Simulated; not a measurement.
**CaAl2SiO6: field gradients at two levels of theory**

Cell: a computed structure from the Materials Project (it need not be an observed phase), taken as it stands.

Space group Cc (No. 9); a = 9.7516, b = 8.7187, c = 5.3247 Å, β = 106.03°.

```csv
site,Wyckoff,site symmetry,x,y,z
Ca,4a,1,0.4900,0.1866,0.2409
Al3,4a,1,0.2888,0.9017,0.2085
Al5,4a,1,0.5008,0.5903,0.2613
Si,4a,1,0.7147,0.9041,0.2837
O9,4a,1,0.0985,0.9266,0.1229
O10,4a,1,0.3658,0.7237,0.3201
O11,4a,1,0.3646,0.9748,0.9724
O12,4a,1,0.8895,0.9104,0.3750
O13,4a,1,0.6327,0.7431,0.2025
O14,4a,1,0.6546,0.9886,0.5130
```

One atom of each set is listed; the run and its k-mesh use a cell of 20 atoms with edges of 6.54, 6.54, 5.32 Å.

First run. Level of theory: DFT, PBE, plane waves and PAW, scalar-relativistic, 420 eV cutoff, Γ-centred 4×4×5 k-points, Fermi–Dirac smearing 0.02 eV.

| site | V_zz (10²¹ V/m²) | η |
| --- | --- | --- |
| Ca | 3.83 | 0.44 |
| Al3 | -1.13 | 0.97 |
| Al5 | -2.24 | 0.82 |
| Si | -3.96 | 0.29 |
| O9 | -3.93 | 0.44 |
| O10 | 4.68 | 0.25 |
| O11 | 2.03 | 0.78 |
| O12 | 5.80 | 0.54 |
| O13 | 7.33 | 0.25 |
| O14 | 8.95 | 0.15 |

Second run. The same atoms and settings, except that the gradients are read without the response of the frozen cores to their surroundings (frozen_core: stored), which the first run includes.

(1) Given the first result, estimate the second.

Answers

(1) 

| site | V_zz | η | change of V_zz |
| --- | --- | --- | --- |
| Ca | 3.79 | 0.44 | -0.04 |
| Al3 | -1.02 | 1.00 | +0.11 |
| Al5 | -2.07 | 0.87 | +0.17 |
| Si | -3.65 | 0.32 | +0.31 |
| O9 | -4.03 | 0.44 | -0.10 |
| O10 | 4.82 | 0.25 | +0.14 |
| O11 | 2.11 | 0.77 | +0.08 |
| O12 | 5.97 | 0.54 | +0.17 |
| O13 | 7.56 | 0.24 | +0.23 |
| O14 | 9.22 | 0.15 | +0.27 |

The largest change of V_zz is on Si, from -3.96 to -3.65. In per cent, |V_zz| changes by -1 on Ca, -9 to -8 on Al, -8 on Si, +3 to +4 on O (all sites that start above 0.5).

Run times: of two timed runs behind this (inputs of 20 atoms), the shorter took 52 s of wall time and the longer 53 s, on one thread of Intel Xeon Platinum 8259CL (Skylake/Cascade Lake). Launch command: `dft run input.yaml --threads 1 --pin off --max-ram 2560MiB --backend cpu --events-out ev --progress --plain --runs-dir out`. The hosts were shared with other jobs. The program was a development build.
